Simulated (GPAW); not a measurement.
GaSe: equation of state with LDA

Crystal: GaSe.

```xyz
8
Lattice="3.7420 0.0000 0.0000 -1.8710 3.2407 0.0000 0.0000 0.0000 15.9190" Properties=species:S:1:pos:R:3 pbc="T T T"
Se    1.8710    1.0802    6.3676
Se    0.0000    2.1604   14.3271
Se    1.8710    1.0802    1.5919
Se    0.0000    2.1604    9.5514
Ga    1.8710    1.0802   13.1013
Ga    0.0000    2.1604    5.1418
Ga    1.8710    1.0802   10.7772
Ga    0.0000    2.1604    2.8177
```

```
Program             : GPAW 26.7.0
Task                : equation of state
Functional          : LDA
Potentials or basis : the program's PAW data sets (release 1.2.1) made for this functional
Cutoff              : 600 eV
Basis               : pw
k mesh              : 7 × 7 × 2
Occupations         : fermi-dirac, width 0.05 eV
Spin                : no spin polarisation
```

| Quantity | Value |
| --- | --- |
| Equilibrium volume | 23.67 Å³/atom |
| Bulk modulus at fixed shape and positions | 67 GPa |
| Pressure derivative of the bulk modulus | 4.7 |

Energy against volume, from the lowest point:
```
volume (Å³/atom)  energy (meV/atom)
          22.683               9.38
          23.165               2.35
          23.648               0.00
          24.130               1.82
          24.613               7.35
          25.096              16.18
          25.578              27.97
```

Wall time 9.1 min on 1 thread of Arm Neoverse V2, on a shared host, peak memory 0.65 GiB.

Caveat: the cell was scaled at fixed shape and fractional positions, which overstates the stiffness of a crystal with free parameters, most of all of layers and chains.
